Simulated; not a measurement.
**SbAs under changes of volume**

One of the cells (26.599 Å³/atom); the others are scaled copies at fixed shape and fractional positions:

```xyz
2
Lattice="2.0327 1.1736 3.7166 -2.0327 1.1736 3.7166 0.0000 -2.3472 3.7166" Properties=species:S:1:pos:R:3 pbc="T T T"
Sb    0.0000    0.0000    8.5954
As    0.0000    0.0000    2.5544
```

The cell is a database's computed one.

* Program: an electronic-structure code
* Functional: PBEsol
* Potentials or basis: built-in PAW
* Cutoff: 420 eV (not typed: the program's choice for these potentials)
* k mesh: 8 × 8 × 8
* Occupations: fermi-dirac, width 0.05 eV
* Spin: no spin polarisation

| volume (Å³/atom) | energy over the lowest point (meV/atom) | pressure (GPa) | largest force (eV/Å) |
| --- | --- | --- | --- |
| 25.003 | ? | ? | ? |
| 25.535 | 0.71 | 0.9 | 0.359 |
| 26.067 | 0.00 | -0.5 | 0.224 |
| 26.599 | 3.65 | -1.7 | 0.100 |
| 27.131 | 11.20 | -2.8 | 0.015 |
| 27.663 | 22.28 | -3.8 | 0.122 |
| 28.194 | 36.49 | -4.7 | 0.221 |

Task: What does the run at 25.003 Å³/atom give?

Result: Energy over the lowest point 6.27 meV/atom; pressure 2.4 GPa; largest force 0.505 eV/Å.

Worked out: A Birch-Murnaghan fit of order 3 (a polynomial in V^(-2/3)) to the other rows has its minimum at 25.88 Å³/atom with B0 = V·E''(V) = 66 GPa and B' = 4.2 at fixed shape and positions, which overstates the stiffness. It gives 6.26 meV/atom at 25.003 Å³/atom, against the run's 6.27, and -dE/dV = 2.5 GPa, against 2.4.

Energies are extrapolated to zero smearing.

Caveats: the PAW data sets come from PBE, with cores solved anew for the run's functional, which leaves a small shift of forces and pressure.

Cost: 7 timed runs behind this (PBEsol single point; inputs of 2 atoms) took 2.4 to 3.2 s of wall time each (median 2.5 s), on 2 threads of Arm Neoverse V2. Launch command: `dft run input.yaml --threads 2 --pin off --max-ram 5120MiB --backend cpu --events-out ev --progress --plain --runs-dir out`. The hosts were shared, and the program was a development build.
